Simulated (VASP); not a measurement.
## TaSe2: equation of state with PBE

TaSe2:

```xyz
3
Lattice="3.5098 0.0000 0.0000 -1.7549 3.0396 0.0000 0.0000 0.0000 6.5996" Properties=species:S:1:pos:R:3 pbc="T T T"
Ta    0.0000    0.0000    0.0000
Se    0.0000    2.0264    1.6275
Se    1.7549    1.0132    4.9721
```

The cell is a database's computed one.

```yaml
Program: VASP 6.6.1
Task: equation of state
Functional: PBE
Potentials_or_basis: VASP PAW PBE potentials, release 64 (Ta_pv, Se)
Cutoff: 520 eV
k_mesh: 9 × 9 × 4
Occupations: fermi-dirac, width 0.05 eV
Spin: no spin polarisation
```

```json
{
  "Equilibrium volume": "23.81 Å³/atom",
  "Bulk modulus at fixed shape and positions": "99 GPa",
  "Pressure derivative of the bulk modulus": "4.2"
}
```

Energy against volume, from the lowest point:
```tsv
volume (Å³/atom)	energy (meV/atom)
22.061	44.98
22.531	23.07
23.000	8.76
23.469	1.29
23.939	0.00
24.408	4.29
24.878	13.60
```

All runs of the series together: 5.7 min on 1 thread of Intel(R) Xeon(R) Platinum 8488C (Sapphire Rapids), with other jobs on the host.

Caveat: the cell was scaled at fixed shape and fractional positions, which overstates the stiffness of a crystal with free parameters, most of all of layers and chains; this functional lacks dispersion, which binds the layers, so the pressure and a relaxed spacing across them are unreliable. The run has no spin-orbit coupling, so splittings on Ta are missing.
